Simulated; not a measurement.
# HfN (Fm-3m): further runs

Aim: see how the results for HfN move with the level of theory and the settings. Levels: RPBE+D3(BJ), Slater exchange only. Tasks: single point, equation of state, optical spectrum.

Program: an electronic-structure code. These are calculated values, not measurements. Logs are shortened: lines on timing, memory, paths and dates and some standing lists are left out, and cuts for length are marked.

## 1. The crystal as given

Symmetry: Fm-3m, No. 225, cubic system. Conventional cell: a = 4.512 Å, b = 4.512 Å, c = 4.512 Å, α = 90.00°, β = 90.00°, γ = 90.00°. Hf (site symmetry m-3m) is surrounded by 6 N at 2.26 Å. N (site symmetry m-3m) has 6 Hf at 2.26 Å as nearest neighbours.

## 2. Single point, RPBE+D3(BJ), spin-orbit coupling, no magnetisation, 10.79 Å³/atom (volume scaled by 0.94)

The input, input.yaml:

```yaml
crystal:
  lattice:
    - [0.0, 2.2099462613, 2.2099462613]
    - [2.2099462613, 0.0, 2.2099462613]
    - [2.2099462613, 2.2099462613, 0.0]
  atoms:
    - { symbol: Hf, position: [0.0, 0.0, 0.0] }
    - { symbol: "N", position: [0.5, 0.5, 0.5] }
kpoints:
  mp_grid: { grid: [8, 8, 8] }
scf:
  occupations: { method: gaussian, width: 0.15 }
hamiltonian:
  xc: rpbe
  dispersion: d3bj
  pseudopotentials: { kind: all_electron, lapw: { basis_error: 0.0005 } }
magnetization:
  noncollinear: true
  spin_orbit: true
output:
  forces: true
  stress: true
  eigenvalues: true
```

Potentials or basis: all-electron LAPW, relativistic spinors.

Launch:

```sh
dft run input.yaml --threads 1 --pin off --max-ram 2560MiB --backend cpu --events-out ev --progress --plain --runs-dir out
```

The log of the run:

```text
Warning: RAYON_NUM_THREADS=1 ignored (pool sized by the plan → 1); use --threads N
LAPW: plane waves up to 10.101 Å⁻¹, error target 5.0e-4 eV per atom; Dirac's equation on spinors; N in spheres of 0.932 Å, 7 of its electrons in bands; Hf in spheres of 1.278 Å, 44 of its electrons in bands (how accurate: hamiltonian.pseudopotentials.lapw.basis_error, Limitations)
Engine: dft, x86_64-unknown-linux-gnu
Pseudopotentials: kind: all_electron
Pseudopotential: Hf, LAPW, valence charge 44, lapw/all_electron/dirac/gaussian/Hf, Dirac's equation, gaussian nucleus
Pseudopotential: N, LAPW, valence charge 7, lapw/all_electron/dirac/gaussian/N, Dirac's equation, gaussian nucleus
Functional definition: RPBE
  parameter kappa = 0.804
  parameter beta = 0.06672455060314922
  exchange = rpbe_x(kappa = kappa, mu = beta*pi^2/3)
  correlation = pbe_c(beta = beta)
non-collinear run that drives no moment, with spin-orbit: no starting moment large enough to seed its density (crystal.atoms[].spin), no starting occupations that ask for one, no magnetisation constraint and no magnetic field, so the semilocal B_xc is pinned to zero
Crystal: 2 atoms, lattice volume = 21.586 Å³
Basis set: ecut = 388.7598760250503 eV, 339 PW (Γ), exchange–correlation at level 2
Bands: 62, of which v1, the nominal top of the filled ones, is band 51 counted from 1 (50 counted from 0)
Symmetry: 48 space group operations + 48 with time reversal
Magnetic group: BNS 225.117 (UNI 1619), of the structure as read, at distance tolerance 2.8e-5 Å
k-points: 29 of 512
Non-local potential: Hf, projectors of the file, none
Non-local potential: N, projectors of the file, none
Initial density: superposition of atomic densities (chi_scale 0.1, normalization cell, long waves kept (reshape's long-wave potential 0.00 eV rms))
Initial wavefunctions: plane waves of lowest kinetic energy (no species holds an atomic orbital)
Functional: x = rpbe, c = pbe(β = 0.06672455060314922)
iter 1 solved again at ethr=9.06e-3 eV; its pass at ethr=1.00e-1 eV (dr2=4.62e0 eV) is discarded
SCF iter   1: F=—  HF=-412295.484933 eV  |F-HF|=—  |Δ(HF+E_count)|=         —  Δρ=1.32e-1  dr2=4.62e0  dr2_m=0.00e0 (ungated)  ethr=9.06e-3  |M|=0.00e0 ∫|m|=0.00e0 μB  β_m=0.30  ⟨swp⟩=2.0  Hψ=11125  notcnv=0
preconditioner: auto → Kerker (q_TF=auto, 3.149 Å⁻¹)  [metal: Δε(μ)=0.092 eV  Ē_g=19.612 eV  σ=0.150 eV  W_gap=0.34  n_scr=14 (ndim 8)  ℏωp=43.0 eV  f_vac=0.000  D(μ)=0.92/eV (n_scr^D=8)]
spin=Noncollinear: Kerker preconditioning applied to the charge; magnetization (m_x, m_y, m_z) channels mix plain (no charge-response kernel on spin).
SCF iter   2: F=—  HF=-412293.859369 eV  |F-HF|=—  |Δ(HF+E_count)|=    1.63e0  Δρ=7.02e-2  dr2=1.41e0  dr2_m=0.00e0 (ungated)  ethr=9.06e-3  |M|=0.00e0 ∫|m|=0.00e0 μB  β_m=0.38  ⟨swp⟩=2.0  Hψ=5108  notcnv=0
SCF iter   3: F=—  HF=-412293.536797 eV  |F-HF|=—  |Δ(HF+E_count)|=   3.23e-1  Δρ=3.41e-2  dr2=3.42e-1  dr2_m=0.00e0 (ungated)  ethr=2.77e-3  |M|=0.00e0 ∫|m|=0.00e0 μB  β_m=0.56  ⟨swp⟩=2.0  Hψ=5436  notcnv=0
SCF iter   4: F=—  HF=-412293.532839 eV  |F-HF|=—  |Δ(HF+E_count)|=         —  Δρ=1.59e-2  dr2=7.44e-2  dr2_m=0.00e0 (ungated)  ethr=6.71e-4  |M|=0.00e0 ∫|m|=0.00e0 μB  β_m=0.52  ⟨swp⟩=2.0  Hψ=5139  notcnv=0
the basis was enlarged: its passes take 7.2 MiB over the memory plan, 1 of 1 planned eigensolver slots
iter 5 solved again at ethr=4.33e-6 eV; its pass at ethr=1.46e-4 eV (dr2=2.21e-3 eV) is discarded
SCF iter   5: F=—  HF=-412293.509219 eV  |F-HF|=—  |Δ(HF+E_count)|=   2.36e-2  Δρ=3.80e-3  dr2=2.21e-3  dr2_m=0.00e0 (ungated)  ethr=4.33e-6  |M|=0.00e0 ∫|m|=0.00e0 μB  β_m=0.68  ⟨swp⟩=2.0  Hψ=9066  notcnv=0
SCF iter   6: F=—  HF=-412293.510908 eV  |F-HF|=—  |Δ(HF+E_count)|=   1.69e-3  Δρ=1.76e-3  dr2=4.98e-4  dr2_m=0.00e0 (ungated)  ethr=4.33e-6  |M|=0.00e0 ∫|m|=0.00e0 μB  β_m=0.84  ⟨swp⟩=2.2  Hψ=5402  notcnv=0
SCF iter   7: F=—  HF=-412293.510919 eV  |F-HF|=—  |Δ(HF+E_count)|=   1.09e-5  Δρ=5.87e-4  dr2=9.19e-5  dr2_m=0.00e0 (ungated)  ethr=9.76e-7  |M|=0.00e0 ∫|m|=0.00e0 μB  β_m=0.92  ⟨swp⟩=2.1  Hψ=5401  notcnv=0
SCF iter   8: F=—  HF=-412293.510911 eV  |F-HF|=—  |Δ(HF+E_count)|=   8.04e-6  Δρ=1.33e-4  dr2=4.32e-6  dr2_m=0.00e0 (ungated)  ethr=1.80e-7  |M|=0.00e0 ∫|m|=0.00e0 μB  β_m=0.94  ⟨swp⟩=2.0  Hψ=5395  notcnv=0
SCF iter   9: F=—  HF=-412293.510911 eV  |F-HF|=—  |Δ(HF+E_count)|=   3.92e-7  Δρ=4.89e-5  dr2=5.76e-7  dr2_m=0.00e0 (ungated)  ethr=8.47e-9  |M|=0.00e0 ∫|m|=0.00e0 μB  β_m=0.97  ⟨swp⟩=2.0  Hψ=5399  notcnv=0
SCF iter  10: F=-412293.510911 eV  HF=-412293.510911 eV  |F-HF|=3.61e-8  |Δ(HF+E_count)|=   6.42e-8  Δρ=1.42e-5  dr2=4.63e-8  dr2_m=0.00e0 (ungated)  ethr=1.13e-9  |M|=0.00e0 ∫|m|=0.00e0 μB  ⟨swp⟩=2.4  Hψ=5425  notcnv=0
SCF 1 converged in 10 iterations: F = -412293.510911 eV  dr2 = 4.63e-8
SCF converged after 10 iterations
Magnetization: |M| = 0.0000 μB,  M = (+0.0000, +0.0000, +0.0000) μB
Absolute magnetization: 0.0000 μB (∫|m|)
  site 0: m = (+0.0000, +0.0000, +0.0000) μB, |m| = 0.0000 μB  (R = 1.28 Å)
  site 1: m = (+0.0000, +0.0000, +0.0000) μB, |m| = 0.0000 μB  (R = 0.93 Å)
Free energy (F): -412293.510911 eV
Harris-Foulkes:  -412293.510911 eV  (|F-HF|=3.61e-8)
Internal energy: -412293.501964 eV  (E = F + TS)
E sigma→0 (E₀):  -412293.506437 eV
Entropy (-TS):   -0.008947 eV (-4.473 meV/atom)
Fermi energy:    26.050967 eV
--- Per-component energies (eV) ---
  E_band       = -5278.512087
  E_kinetic    = 460845.830341
  E_xc         = -8639.321155
  E_electrostatic = -864494.774405  (all electrons and nuclei)
  E_disp       = -5.236745  (pairwise vdW)
  E_smearing   = -0.008947  (= −TS)
  E_closure    = 0.000000  (closes the sum)
  E_atoms      = -412270.349980  (free atoms, spherical and without spin; not in F)
  Σ components = -412293.510911   (vs F -412293.510911, Δ=0.00e0)
  Basis errors (estimates in eV, not in F): energy 1.7e-4 per atom: plane waves 1.5e-4 (8.2e-5 summed), levels above the bands 0.0e0, relativity 9.1e-8, radial functions 2.2e-5, core shells 1.1e-12; eigenvalues (radial functions only) 3.2e-6; not estimated: angular momenta, meshes, grids; target (lapw.basis_error) 5.0e-4; muffin-tin radii N 0.932 Å, Hf 1.278 Å
--- Forces (eV/Å), atoms counted from 1 ---
  atom   1  Hf    -0.00000000     0.00000000    -0.00000000
  atom   2  N     -0.00000000    -0.00000000     0.00000000
  max |Σ_I F_I| component: 2.21e-24 eV/Å
--- Stress (GPa, compression-positive) ---
       -6.680447       0.000000       0.000000
        0.000000      -6.680447       0.000000
        0.000000       0.000000      -6.680447
  P = ⅓ Tr σ = -6.6804 GPa (-66.804 kbar)
--- Band table (eV; the first three rows and the last of 29) ---
  k-point 0: bands = ["-480.8600", "-480.8600", "-389.9581", "-389.9581", "-352.1075", "-352.1075", "-331.5402", "-331.5402", "-331.5402", "-331.5402", "-182.0884", "-182.0884", "-182.0884", "-182.0884", "-171.3888", "-171.3888", "-171.3888", "-171.3888", "-171.3877", "-171.3877", "-36.4473", "-36.4473", "-10.5567", "-10.5567", "-2.7143", "-2.7143", "-2.7143", "-2.7143", "8.0506", "8.0506", "12.7489", "12.7489", "12.7489", "12.7489", "12.7957", "12.7957", "14.3941", "14.3941", "14.5176", "14.5176", "14.5280", "14.5280", "14.5280", "14.5280", "22.9231", "22.9231", "23.1000", "23.1000", "23.1000", "23.1000", "25.5345", "25.5345", "25.5345", "25.5345", "25.8354", "25.8354", "28.1938", "28.1938", "28.1938", "28.1938", "28.4256", "28.4256"]
  k-point 1: bands = ["-480.8600", "-480.8600", "-389.9581", "-389.9581", "-352.1075", "-352.1075", "-331.5402", "-331.5402", "-331.5402", "-331.5402", "-182.0884", "-182.0884", "-182.0884", "-182.0884", "-171.3888", "-171.3888", "-171.3888", "-171.3888", "-171.3877", "-171.3877", "-36.4351", "-36.4351", "-10.5994", "-10.5994", "-2.8934", "-2.8934", "-2.7323", "-2.7323", "8.4515", "8.4515", "12.7537", "12.7537", "12.7542", "12.7542", "12.7954", "12.7954", "14.4074", "14.4074", "14.5170", "14.5170", "14.5251", "14.5251", "14.5273", "14.5273", "21.6599", "21.6599", "22.1405", "22.1405", "22.1746", "22.1746", "25.9482", "25.9482", "26.1149", "26.1149", "26.3164", "26.3164", "29.3713", "29.3713", "29.4053", "29.4053", "29.4545", "29.4545"]
  k-point 2: bands = ["-480.8600", "-480.8600", "-389.9581", "-389.9581", "-352.1075", "-352.1075", "-331.5402", "-331.5402", "-331.5402", "-331.5402", "-182.0884", "-182.0884", "-182.0884", "-182.0884", "-171.3888", "-171.3888", "-171.3888", "-171.3888", "-171.3877", "-171.3877", "-36.4054", "-36.4054", "-10.7040", "-10.7040", "-3.2854", "-3.2854", "-2.7753", "-2.7753", "9.4295", "9.4295", "12.7673", "12.7673", "12.7802", "12.7802", "12.7954", "12.7954", "14.4498", "14.4498", "14.5132", "14.5132", "14.5222", "14.5222", "14.5381", "14.5381", "19.4527", "19.4527", "20.7762", "20.7762", "20.8000", "20.8000", "26.6818", "26.6818", "27.4382", "27.4382", "27.5645", "27.5645", "31.2374", "31.2374", "31.8249", "31.8249", "31.8767", "31.8767"]
  k-point 28: bands = ["-480.8600", "-480.8600", "-389.9581", "-389.9581", "-352.1075", "-352.1075", "-331.5402", "-331.5402", "-331.5402", "-331.5402", "-182.0884", "-182.0884", "-182.0884", "-182.0884", "-171.3888", "-171.3888", "-171.3888", "-171.3888", "-171.3877", "-171.3877", "-36.3354", "-36.3354", "-10.9193", "-10.9193", "-3.5713", "-3.5713", "-3.3709", "-3.3709", "9.8118", "9.8118", "12.7788", "12.7788", "12.7965", "12.7965", "12.8124", "12.8124", "14.4879", "14.4879", "14.5307", "14.5307", "14.5351", "14.5351", "14.5610", "14.5610", "19.6376", "19.6376", "20.0857", "20.0857", "20.7521", "20.7521", "27.2083", "27.2083", "27.3311", "27.3311", "31.8637", "31.8637", "32.5043", "32.5043", "32.8641", "32.8641", "37.5066", "37.5066"]
```

It took 45 s on 1 thread of Intel Xeon 6975P-C (Granite Rapids), shared host; peak memory 0.59 GiB.

Results:

| Quantity | Value |
| --- | --- |
| Free energy | -412293.5109 eV |
| Pressure | -6.7 GPa |
| Band gap on the k mesh | none (metal or under the smearing width) |

Caveat: the k mesh is thin for a metal, which can move the energy by tens of meV per atom; pairwise dispersion overbinds metals, which lowers pressure and volume.

[end of part 1 of 2]
